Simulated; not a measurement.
# ZrSeS: the effect of functional

ZrSeS:

```xyz
3
Lattice="3.7994 0.0000 0.0000 -1.8997 3.2904 0.0000 0.0000 0.0000 6.3169" Properties=species:S:1:pos:R:3 pbc="T T T"
Zr    0.0000    0.0000    0.0790
Se    1.8997    1.0968    4.7590
S     0.0000    2.1936    1.4789
```

The cell comes from a database or a generator and needn't be the stable form of this composition.

The cell isn't the ideal one: volume scaled by 1.04.

Alike in all runs:

- Program: an electronic-structure code
- Task: single point
- Potentials or basis: built-in PAW
- k mesh: 8 × 8 × 5
- Occupations: fermi-dirac, width 0.05 eV
- Spin: no spin polarisation

Problem. One run gave: gap on the mesh 0.65 eV; pressure -7.0 GPa; largest force 0.72 eV/Å. Which functional did it use?
A. r2SCAN
B. PBEsol
C. LDA

Solution. C.

```tsv
functional	cutoff	gap on the mesh (eV)	pressure (GPa)	largest force (eV/Å)
LDA	420 eV (not typed: the program's choice for these potentials)	0.65	-7.0	0.72
PBEsol	420 eV (not typed: the program's choice for these potentials)	0.69	-5.2	0.57
r2SCAN	500 eV (not typed: the program's choice for these potentials)	1.06	-3.1	0.45
```

Caveats: odd divisions of the mesh miss points on the zone boundary, where band edges often lie, so the gap on the mesh can be too wide; the PAW data sets come from PBE, with cores solved anew for the run's functional, which leaves a small shift of forces and pressure; this functional lacks dispersion, which binds the layers, so the pressure and a relaxed spacing across them are unreliable (some runs).

A k mesh can miss the band edges.

Wall time of the runs with 3 atoms in the input: PBEsol single point, 3.7 s; LDA single point, 3.8 s; r2SCAN single point, 9.9 s. They ran on one thread of Intel Xeon at 2.3 GHz. Launch command: `dft run input.yaml --threads 1 --pin off --max-ram 3584MiB --backend cpu --events-out ev --progress --plain --runs-dir out`. This isn't a like-for-like benchmark. The hosts were shared with other jobs. The program was a development build.
